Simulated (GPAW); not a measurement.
Crystal: SnS.

```
Sn S
1.0
     0.00000    2.90000    2.90000
     2.90000    0.00000    2.90000
     2.90000    2.90000    0.00000
Sn S
1 1
Direct
  0.50000 0.50000 0.50000
  0.00000 0.00000 0.00000
```

Measurements of this composition are mostly on another form, of space group No. 62.

```yaml
Program: GPAW 26.7.0
Task: single point
Functional: PBE
Potentials_or_basis: GPAW PAW data sets (gpaw-data 1.2.1)
Cutoff: 600 eV
Basis: pw
k_mesh: 8 × 8 × 8
Occupations: fermi-dirac, width 0.05 eV
Spin: no spin polarisation
```

On this cell: pressure 1.1 GPa; band gap on the k mesh 0.64 eV, indirect (least direct gap 0.65 eV).

The same run follows on a disturbed copy (atoms moved at random, drawn with an rms of 0.05 Å):

```xyz
2
Lattice="0.0000 2.9000 2.9000 2.9000 0.0000 2.9000 2.9000 2.9000 0.0000" Properties=species:S:1:pos:R:3 pbc="T T T"
Sn    2.9075    2.9199    2.9292
S     0.0324   -0.0128    0.0236
```

Problem. What does the disturbed cell give?

Solution. The energy moves by +0.0 meV/atom; pressure 1.1 GPa; band gap on the k mesh 0.64 eV, indirect (least direct gap 0.65 eV).

Caveats: spin-orbit coupling is left out, which moves the levels of the heavy elements.

A k mesh can miss the band edges.

Cost: of two timed runs behind this (PBE single point; inputs of 2 atoms), the shorter took 22 s of wall time and the longer 2.4 min, on one thread of Arm Neoverse V1 or Intel Xeon Platinum 8259CL (Skylake/Cascade Lake). The hosts were shared, so the times are rough.
